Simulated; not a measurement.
SrLa2S4: ⁸⁷Sr NMR of the central transition

Cell: a Materials Project structure (computed, not necessarily an observed phase), taken as it stands.

```cif
data_SrLa2S4
_symmetry_space_group_name_H-M 'I-42d'
_symmetry_Int_Tables_number 122
_cell_length_a 8.8231
_cell_length_b 8.8231
_cell_length_c 8.7856
_cell_angle_alpha 90.000
_cell_angle_beta 90.000
_cell_angle_gamma 90.000
loop_
_atom_site_label
_atom_site_type_symbol
_atom_site_symmetry_multiplicity
_atom_site_Wyckoff_symbol
_atom_site_fract_x
_atom_site_fract_y
_atom_site_fract_z
Sr Sr 4 b 0.0000 0.0000 0.5000
La La 8 d 0.7500 0.1294 0.8750
S S 16 e 0.1747 0.9256 0.1923
```

One atom of each set is listed; the run and its k-mesh use a cell of 14 atoms with edges of 7.63, 7.63, 7.63 Å.

Method: Kohn–Sham DFT, PBE, plane waves and PAW (field gradients read without the response of the frozen cores, which leaves them typically 4 to 6 % off), scalar-relativistic, 420 eV cutoff, Γ-centred 5×5×5 k-points, Fermi–Dirac smearing 0.02 eV.

⁸⁷Sr has I = 9/2 and Q = 305.0 mb (Pyykkö 2018); at 28.2 T its Larmor frequency is ν₀ = 52.2 MHz. Only the quadrupole interaction is simulated: positions count from each site's isotropic chemical shift, and J coupling is left out, as are shift anisotropy and dipolar coupling, which fast spinning averages.

(1) Simulate the second-order pattern (fast magic-angle spinning, Gaussian broadening 0.4 kHz) of site Sr (8 S at 2.99–3.18 Å).

Results:

(1) The calculation gives C_Q = 18.4 MHz and η = 0.00, so ν_Q = 0.765 MHz and the centre of gravity lies at -172 ppm (-8.98 kHz).

| offset (kHz) | height |
| --- | --- |
| -23.22 | 0 |
| -22.30 | 4 |
| -21.39 | 6 |
| -20.47 | 6 |
| -19.56 | 7 |
| -18.64 | 7 |
| -17.72 | 7 |
| -16.81 | 7 |
| -15.89 | 8 |
| -14.97 | 8 |
| -14.06 | 86 |
| -13.14 | 74 |
| -12.23 | 55 |
| -11.31 | 49 |
| -10.39 | 45 |
| -9.48 | 44 |
| -8.56 | 44 |
| -7.64 | 46 |
| -6.73 | 49 |
| -5.81 | 55 |
| -4.90 | 66 |
| -3.98 | 100 |
| -3.06 | 93 |
| -2.15 | 0 |

An axis of threefold or higher order runs through Sr, so V_zz lies along it and η is zero.

Without spin–orbit coupling (the program notes it for Sr) the gradients can shift by some per cent, and by up to a factor of two, as the program warns.

The run behind this (14 atoms in its input) took 49 s on one thread of Intel Xeon Platinum 8375C (Ice Lake), with a peak memory of 0.76 GiB. The command was `dft run input.yaml --threads 1 --pin off --max-ram 3072MiB --backend cpu --events-out ev --progress --plain --runs-dir out`. The host was shared, and the program was a development build.
